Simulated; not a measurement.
Relax this structure to zero stress and force, keeping its symmetry:

```cif
data_structure
_symmetry_space_group_name_H-M 'Pmmn:1'
_symmetry_Int_Tables_number 59
_cell_length_a 3.1000
_cell_length_b 4.0200
_cell_length_c 6.8600
_cell_angle_alpha 90.000
_cell_angle_beta 90.000
_cell_angle_gamma 90.000
_cell_volume 85.49
loop_
_atom_site_label
_atom_site_type_symbol
_atom_site_symmetry_multiplicity
_atom_site_Wyckoff_symbol
_atom_site_fract_x
_atom_site_fract_y
_atom_site_fract_z
_atom_site_occupancy
Cu1 Cu 2 b 0.00000 0.50000 0.44900 1
Te1 Te 2 a 0.00000 0.00000 0.22300 1
```

Computed with DFT PBEsol, scalar-relativistic, plane waves, PAW.

Settings: cutoff 420 eV, Γ-centred mesh 14×10×6 on the computed 4-atom cell, Gaussian smearing of 0.10 eV; no spin polarisation.

Task: What does it relax to?

Result: The volume goes up by 0.76 Å³/atom to 22.13 Å³/atom, and the energy falls by 10.4 meV/atom. Final structure:
```
Cu Te
1.0
     3.20766    0.00000    0.00000
     0.00000    3.92091    0.00000
     0.00000    0.00000    7.03833
Cu Te
2 2
Direct
  0.00000 0.50000 0.46487
  0.50000 0.00000 0.53513
  0.00000 0.00000 0.22730
  0.50000 0.50000 0.77270
```

The cell holds layers, and where no dispersion correction was added their binding is poorly described.

A run of the PBEsol cell relaxation behind this (4 atoms in its input) took 6.6 min on one thread of Arm Neoverse V1, with a peak memory of 0.72 GiB. The command was `dft run input.yaml --threads 1 --pin off --max-ram 2560MiB --backend cpu --events-out ev --progress --plain --runs-dir out`. The host was shared with other jobs. The program was a development build.
